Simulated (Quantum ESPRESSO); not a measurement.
The system is PbO (Litharge).

```
CELL_PARAMETERS angstrom
3.99000 0.00000 0.00000
0.00000 3.99000 0.00000
0.00000 0.00000 5.01000
ATOMIC_POSITIONS crystal
Pb 0.50000 0.00000 0.76000
Pb 0.00000 0.50000 0.24000
O 0.50000 0.50000 0.00000
O 0.00000 0.00000 0.00000
```

Program: Quantum ESPRESSO 7.5. Alike in all runs: no spin polarisation; cell as given; smearing fermi-dirac 0.05 eV.

**Question.** Order these runs on this cell by their pressure, lowest first.
A. level BLYP; potentials or basis GBRV 1.5 PBE; k mesh 6 × 6 × 4, shifted; cutoff (eV) 612
B. level PBE; potentials or basis GBRV 1.5 PBE; k mesh 6 × 6 × 4, shifted; cutoff (eV) 612
C. level LDA; potentials or basis GBRV 1.5 LDA; k mesh 6 × 6 × 4, shifted; cutoff (eV) 612; form of the LDA correlation PZ81
D. level PBEsol; potentials or basis PseudoDojo 0.4.1 SR PBEsol standard; k mesh 7 × 7 × 6; cutoff (eV) 1143

**Answer.** C (-3.9 GPa), D (-0.4 GPa), B (2.7 GPa), A (6.5 GPa).

Caveats: the cell is more than 3 GPa from zero pressure, which shifts response properties (some runs); the potentials were made for another functional, which shifts forces and pressure (some runs).

Not every run made on this cell is shown here.

Time and hardware: 4 timed runs behind this (inputs of 4 atoms) needed 2.8 to 10 min of wall time each, on one thread of Intel Xeon Platinum 8559C (Emerald Rapids) or Intel Xeon at 2.5 GHz (Skylake/Cascade Lake). For example: PBEsol band structure, 2.8 min. The hosts were shared with other jobs.
